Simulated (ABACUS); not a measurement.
# Mg2Ge (Fm-3m) in ABACUS: equation of state

Aim: energy against volume of Mg2Ge in PBE, for its equilibrium volume and stiffness.

All numbers are computed with ABACUS 3.10.1; they aren't measurements. Logs are shortened: lines on timing, memory, paths and dates and some standing lists are left out, and cuts for length are marked.

### 1 The structure

The structure is cubic, space group Fm-3m (No. 225). Conventional cell: a = 6.378 Å, b = 6.378 Å, c = 6.378 Å, α = 90.00°, β = 90.00°, γ = 90.00°. Ge (site symmetry m-3m) is surrounded by 8 Mg at 2.76 Å. Mg (site symmetry -43m) is surrounded by 4 Ge at 2.76 Å.

### 2 Equation of state, PBE, 20.32 Å³/atom (volume scaled by 0.94)

INPUT reads:

```
INPUT_PARAMETERS
suffix              Mg2Ge
calculation         scf
basis_type          pw
pseudo_dir          ./
symmetry            1
dft_functional      pbe
ecutwfc             84
pseudo_rcut         10
nspin               1
nbands              21
ks_solver           dav
smearing_method     fd
smearing_sigma      0.00367493
scf_thr             1e-08
scf_nmax            100
mixing_type         broyden
mixing_beta         0.7
cal_force           1
cal_stress          1
kpar                4
```

STRU reads:

```
ATOMIC_SPECIES
Ge 72.6300 Ge.upf
Mg 24.3050 Mg.upf

LATTICE_CONSTANT
1.8897261246

LATTICE_VECTORS
0.0000000000 3.1239001007 3.1239001007
3.1239001007 0.0000000000 3.1239001007
3.1239001007 3.1239001007 0.0000000000

ATOMIC_POSITIONS
Direct

Ge
0.0
1
0.0000000000 0.0000000000 0.0000000000 1 1 1

Mg
0.0
2
0.7500000000 0.7500000000 0.7500000000 1 1 1
0.2500000000 0.2500000000 0.2500000000 1 1 1
```

KPT reads:

```
K_POINTS
0
Gamma
7 7 7 0 0 0
```

Potentials or basis: PseudoDojo NC SR 0.4.1 PBE standard, plane waves.

Run with:

```bash
OMP_NUM_THREADS=1 mpirun -np 4 abacus > log
```

running log:

```text
ABACUS v3.10.1

               Atomic-orbital Based Ab-initio Computation at UStc

 ------------------------------------------------------------------------------------

 READING GENERAL INFORMATION
                           global_out_dir = OUT.Mg2Ge/
                           global_in_card = INPUT
                               pseudo_dir = ./
                              orbital_dir =
                                    DSIZE = 4
                                    GSIZE = 1
[... 5 lines left out ...]

 READING ATOM TYPE 1
                               atom label = Ge
                      L=0, number of zeta = 1
                      L=1, number of zeta = 1
                      L=2, number of zeta = 1
             number of atom for this type = 1

 READING ATOM TYPE 2
                               atom label = Mg
                      L=0, number of zeta = 1
                      L=1, number of zeta = 1
                      L=2, number of zeta = 1
             number of atom for this type = 2

                        TOTAL ATOM NUMBER = 3
DIRECT COORDINATES
    atom                   x                   y                   z     mag                  vx                  vy                  vz
taud_Ge1            0.0000000000        0.0000000000        0.0000000000  0.0000        0.0000000000        0.0000000000        0.0000000000
taud_Mg1            0.7500000000        0.7500000000        0.7500000000  0.0000        0.0000000000        0.0000000000        0.0000000000
taud_Mg2            0.2500000000        0.2500000000        0.2500000000  0.0000        0.0000000000        0.0000000000        0.0000000000

                          Volume (Bohr^3) = 411.451
                             Volume (A^3) = 60.9707

 Lattice vectors: (Cartesian coordinate: in unit of a_0)
                   +0             +3.1239             +3.1239
              +3.1239                  +0             +3.1239
              +3.1239             +3.1239                  +0
 Reciprocal vectors: (Cartesian coordinate: in unit of 2 pi/a_0)
            -0.160056           +0.160056           +0.160056
            +0.160056           -0.160056           +0.160056
            +0.160056           +0.160056           -0.160056
 The esolver type has been set to : ksdft_pw

                PAO radial cut off (Bohr) = 10

 Read in pseudopotential file is Ge.upf
                     pseudopotential type = NC
          exchange-correlation functional = PBE
                 nonlocal core correction = 1
                        valence electrons = 14
                                     lmax = 2
                           number of zeta = 3
[... 7 lines left out ...]
                PAO radial cut off (Bohr) = 10

 Read in pseudopotential file is Mg.upf
                     pseudopotential type = NC
          exchange-correlation functional = PBE
                 nonlocal core correction = 0
                        valence electrons = 10
                                     lmax = 1
                           number of zeta = 3
                     number of projectors = 4
                           L of projector = 0
                           L of projector = 0
                           L of projector = 1
                           L of projector = 1
     initial pseudo atomic orbital number = 19

 SETUP THE ELECTRONS NUMBER
            electron number of element Ge = 14
      total electron number of element Ge = 14
            electron number of element Mg = 10
      total electron number of element Mg = 20
            AUTOSET number of electrons:  = 34
                           occupied bands = 17
                                   NBANDS = 21
                                   NLOCAL = 27

%%%%%%%%%%%%%%%%%%%%%%%%%%%%%%%%%%%%%%%%%%%%%%%%%%%%%%%%%%%%%%%%%%%%%%%%%%%%%%%%%%%%%%%%%%%%%%%%%%%%%%%%%%
 Warning: the number of valence electrons in pseudopotential > 4 for Ge: [Ar] 3d10 4s2 4p2
 Warning: the number of valence electrons in pseudopotential > 2 for Mg: [Ne] 3s2
 Pseudopotentials with additional electrons can yield (more) accurate outcomes, but may be less efficient.
 If you're confident that your chosen pseudopotential is appropriate, you can safely ignore this warning.
%%%%%%%%%%%%%%%%%%%%%%%%%%%%%%%%%%%%%%%%%%%%%%%%%%%%%%%%%%%%%%%%%%%%%%%%%%%%%%%%%%%%%%%%%%%%%%%%%%%%%%%%%%

 SETUP THE PLANE WAVE BASIS
 energy cutoff for charge/potential (unit:Ry) = 336
            fft grid for charge/potential = [ 50, 50, 50 ]
                        fft grid division = [ 1, 1, 1 ]
        big fft grid for charge/potential = [ 50, 50, 50 ]
                                     nbxx = 125000
                                     nrxx = 125000

 SETUP PLANE WAVES FOR CHARGE/POTENTIAL
                    number of plane waves = 42735
                         number of sticks = 1627

 PARALLEL PW FOR CHARGE/POTENTIAL
     PROC   COLUMNS(POT)             PW
        1           1627          42735
 --------------- sum -------------------
        1           1627          42735
                            number of |g| = 397
                                  max |g| = 30.3317
                                  min |g| = 0

----------- Double Check Mixing Parameters Begin ------------
mixing_type: broyden
mixing_beta: 0.7
mixing_gg0: 1
mixing_gg0_min: 0.1
mixing_ndim: 8
----------- Double Check Mixing Parameters End ------------

 LATTICE VECTORS: (CARTESIAN COORDINATE: IN UNIT OF A0)
                   +0             +3.1239             +3.1239
              +3.1239                  +0             +3.1239
              +3.1239             +3.1239                  +0
                       right hand lattice = 1
                                   NORM_A = 4.41786
                                   NORM_B = 4.41786
                                   NORM_C = 4.41786
                           ALPHA (DEGREE) = 60
                           BETA  (DEGREE) = 60
[... 8 lines left out ...]
                                    IBRAV = 3
                                  BRAVAIS = FACE CENTERED CUBIC
                       LATTICE CONSTANT A = 6.2478
Original cell was already a primitive cell.
                        ROTATION MATRICES = 48
[... 6 lines left out ...]
                                    nspin = 1
                   Input type of k points = Monkhorst-Pack(Gamma)
                                   nkstot = 343
                       right hand lattice = 1
(for reciprocal lattice: )
[... 8 lines left out ...]
                       right hand lattice = 1
                        ROTATION MATRICES = 48
                               nkstot_ibz = 20
K-POINTS REDUCTION ACCORDING TO SYMMETRY
     IBZ    DIRECT_X    DIRECT_Y    DIRECT_Z  WEIGHT  ibz2bz
       1  0.00000000  0.00000000  0.00000000  0.0029       0
       2  0.14285714  0.14285714  0.14285714  0.0233       1
       3  0.28571429  0.28571429  0.28571429  0.0233       2
       4  0.42857143  0.42857143  0.42857143  0.0233       3
       5  0.14285714  0.14285714  0.00000000  0.0175       8
       6  0.28571429  0.14285714  0.28571429  0.0700       9
[... 12 lines left out ...]
      19 -0.42857143  0.42857143  0.14285714  0.0700      74
      20 -0.28571429  0.42857143  0.28571429  0.0700      75

                               nkstot now = 20
[... K-POINTS DIRECT COORDINATES: 20 rows ...]

           k-point number in this process = 5
       minimum distributed K point number = 5
[... stars of the k points ...]

[... K-POINTS CARTESIAN COORDINATES: 5 rows ...]

[... K-POINTS DIRECT COORDINATES: 5 rows ...]

 SETUP PLANE WAVES FOR WAVE FUNCTIONS
     energy cutoff for wavefunc (unit:Ry) = 84
              fft grid for wave functions = [ 50, 50, 50 ]
                    number of plane waves = 5985
                         number of sticks = 433

 PARALLEL PW FOR WAVE FUNCTIONS
     PROC   COLUMNS(POT)             PW
        1            433           5985
 --------------- sum -------------------
        1            433           5985

 SETUP NONLOCAL PSEUDOPOTENTIALS IN PLANE WAVE BASIS
 Ge non-local projectors:
 projector 1 L=0
 projector 2 L=0
 projector 3 L=1
 projector 4 L=1
 projector 5 L=2
 projector 6 L=2
 Mg non-local projectors:
 projector 1 L=0
 projector 2 L=0
 projector 3 L=1
 projector 4 L=1
      TOTAL NUMBER OF NONLOCAL PROJECTORS = 34

 Init Non-Local PseudoPotential table :
 Init Non-Local-Pseudopotential done.

                                     npwx = 5360

 Make real space PAO into reciprocal space.
       max mesh points in Pseudopotential = 1001
     dq(describe PAO in reciprocal space) = 0.01
                                    max q = 1104

 number of pseudo atomic orbitals for Ge is 3
WARNING: norm of atomic wavefunction # 3 of atomic type Ge is 0.999795, renormalized

 number of pseudo atomic orbitals for Mg is 3
WARNING: norm of atomic wavefunction # 3 of atomic type Mg is 0.9998, renormalized

 -------------------------------------------
 SELF-CONSISTENT
 -------------------------------------------
                                 init_chg = atomic

 PW ALGORITHM --------------- ION=   1  ELEC=   1--------------------------------

 Notice: Threshold on eigenvalues was too large.
 hsover_error=0.34 > DRHO=0.111855
 Origin diag ethr = 0.01
 New diag ethr = 0.000328986

 Density error is 0.113459398685
                          Error Threshold = 0.000328985696745
----------------------------------------------------------
     Energy           Rydberg                 eV
----------------------------------------------------------
 E_KohnSham     -416.2630283376      -5663.5490521264
 E_Harris       -415.5788961042      -5654.2409555666
 E_Fermi        0.5608289248         7.6304689800
----------------------------------------------------------
[... 63 lines left out ...]
 Density error is 8.30528518154e-09
                          Error Threshold = 5.73083034942e-10
----------------------------------------------------------
     Energy           Rydberg                 eV
----------------------------------------------------------
 E_KohnSham     -416.2811718820      -5663.7959077133
 E_KS(sigma->0) -416.2811346592      -5663.7954012701
 E_Harris       -416.2801635006      -5663.7821879793
 E_band         -60.2596279662       -819.8742997001
 E_one_elec     -271.2519675733      -3690.5723527085
 E_Hartree      140.7400668845       1914.8668465303
 E_xc           -75.4944751549       -1027.1550296266
 E_Ewald        -210.2747215925      -2860.9343590222
 E_entropy(-TS) -0.0000744457        -0.0010128862
 E_descf        0.0000000000         0.0000000000
 E_exx          0.0000000000         0.0000000000
 E_Fermi        0.5850733965         7.9603319402
----------------------------------------------------------

 charge density convergence is achieved
 final etot is -5663.7959077 eV
 EFERMI = 7.9603319402 eV

 STATE ENERGY(eV) AND OCCUPATIONS    NSPIN == 1
 1/5 kpoint (Cartesian) = 0.0000 0.0000 0.0000 (5329 pws)
       1       -68.1518     0.00583090
       2       -68.1478     0.00583090
       3       -34.9382     0.00583090
       4       -34.9382     0.00583090
       5       -34.9382     0.00583090
       6       -34.9206     0.00583090
[... 13 lines left out ...]
      20        10.8120    9.92659e-28
      21        10.8120    9.92659e-28
[... 76 lines left out ...]
       6       -34.9248      0.0349854
[... 13 lines left out ...]
      20        11.8456    6.26877e-36
      21        11.8456    6.26877e-36

------------------------------------------------------------------------------------------
 TOTAL-FORCE (eV/Angstrom)
------------------------------------------------------------------------------------------
                       Ge1         0.0000000000         0.0000000000         0.0000000000
                       Mg1         0.0000000000         0.0000000000         0.0000000000
                       Mg2         0.0000000000         0.0000000000         0.0000000000
------------------------------------------------------------------------------------------

----------------------------------------------------------------
 TOTAL-STRESS (KBAR)
----------------------------------------------------------------
        49.5951546257         0.0000000000        -0.0000000000
         0.0000000000        49.5951546257        -0.0000000000
         0.0000000000        -0.0000000000        49.5951546257
----------------------------------------------------------------
 TOTAL-PRESSURE: 49.595155 KBAR

 --------------------------------------------
 !FINAL_ETOT_IS -5663.7959077132500170 eV
 --------------------------------------------
```

Wall time 9.2 s (4 MPI ranks of Intel Xeon Platinum 8488C (Sapphire Rapids), shared host); peak memory 0.48 GiB.

Results:

```
Free energy            : -5663.7959 eV
Pressure               : 5.0 GPa
Band gap on the k mesh : 0.22 eV, indirect (least direct gap 1.40 eV)
```

Caveat: an odd mesh through Γ misses points on the zone boundary, where band edges often lie.

### 3 Equation of state, PBE, 20.76 Å³/atom (volume scaled by 0.96)

INPUT is that of step 2.

Edit STRU of step 2 so:

```diff
@@ -8,5 +8,5 @@
 LATTICE_VECTORS
-0.0000000000 3.1239001007 3.1239001007
-3.1239001007 0.0000000000 3.1239001007
-3.1239001007 3.1239001007 0.0000000000
+0.0000000000 3.1459001220 3.1459001220
+3.1459001220 0.0000000000 3.1459001220
+3.1459001220 3.1459001220 0.0000000000
```

KPT is that of step 2.

Potentials or basis: PseudoDojo NC SR 0.4.1 PBE standard, plane waves.

Run with:

```bash
OMP_NUM_THREADS=1 mpirun -np 4 abacus > log
```

It took 9.2 s on 4 MPI ranks of Intel Xeon Platinum 8488C (Sapphire Rapids), shared host; peak memory 0.48 GiB.

Results (log left out):

| Property | Result |
| --- | --- |
| Free energy | -5663.8302 eV |
| Pressure | 3.6 GPa |
| Band gap on the k mesh | 0.24 eV, indirect (least direct gap 1.28 eV) |

Caveat: an odd mesh through Γ misses points on the zone boundary, where band edges often lie.

(Part 1 of 2 ends here.)
